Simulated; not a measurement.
RbVF3:

```
CELL_PARAMETERS angstrom
4.18200 0.00000 0.00000
0.00000 4.18200 0.00000
0.00000 0.00000 4.18200
ATOMIC_POSITIONS crystal
Rb 0.00000 0.00000 0.00000
V 0.50000 0.50000 0.50000
F 0.50000 0.00000 0.50000
F 0.00000 0.50000 0.50000
F 0.50000 0.50000 0.00000
```

| Property | Result |
| --- | --- |
| Program | unnamed code |
| Task | single point |
| Functional | PBE |
| Potentials or basis | built-in PAW |
| Cutoff | 420 eV (not typed: the program's choice for these potentials) |
| k mesh | 7 × 7 × 7 |
| Occupations | fermi-dirac, width 0.05 eV |
| Spin | collinear spin, ferromagnetic start |
| Starting moments | [0.0, 2.0, 0.0, 0.0, 0.0] μB |

On this cell: pressure 2.7 GPa; largest force zero by symmetry; net moment 3.00 μB per cell; site moments Rb +0.00; V +2.23; F +0.03 μB; band gap on the k mesh 0.87 eV, indirect (least direct gap 1.21 eV).

The same run follows on a disturbed copy (atoms moved at random, drawn with an rms of 0.05 Å):

```xyz
5
Lattice="4.1820 0.0000 0.0000 0.0000 4.1820 0.0000 0.0000 0.0000 4.1820" Properties=species:S:1:pos:R:3 pbc="T T T"
Rb   -0.0074   -0.0302    0.0000
V     2.1047    2.1277    2.0635
F     2.1302   -0.0432    2.0582
F     0.0001    2.1071    2.0955
F     2.0677    2.0801   -0.0238
```

Q: What does the disturbed cell give?

A: The energy moves by +7.0 meV/atom; pressure 3.0 GPa; largest force 0.772 eV/Å; net moment 3.00 μB per cell; site moments Rb +0.00; V +2.16; F +0.03 μB; band gap on the k mesh 0.86 eV, indirect (least direct gap 1.20 eV).

Forces in eV/Å, atoms in the order of the input:
```
Rb   0.041  0.104 -0.049
V   -0.137 -0.756  0.078
F   -0.068  0.697  0.027
F    0.113 -0.049 -0.044
F    0.050  0.003 -0.011
```

Stress tensor (GPa, compression positive):
```
 2.81  0.01  0.00
 0.01  3.57 -0.01
 0.00 -0.01  2.77
```

Caveats: odd divisions of the mesh miss points on the zone boundary, where band edges often lie, so the gap on the mesh can be too wide.

A k mesh can miss the band edges.

Timing: of two timed runs behind this (PBE single point; inputs of 5 atoms), the shorter needed 4 s of wall time and the longer 52 s, on 2 threads of Intel Xeon at 2.7 GHz. Launch command: `dft run input.yaml --threads 2 --pin off --max-ram 5120MiB --backend cpu --events-out ev --progress --plain --runs-dir out`. The hosts were shared with other jobs. The program was a development build.
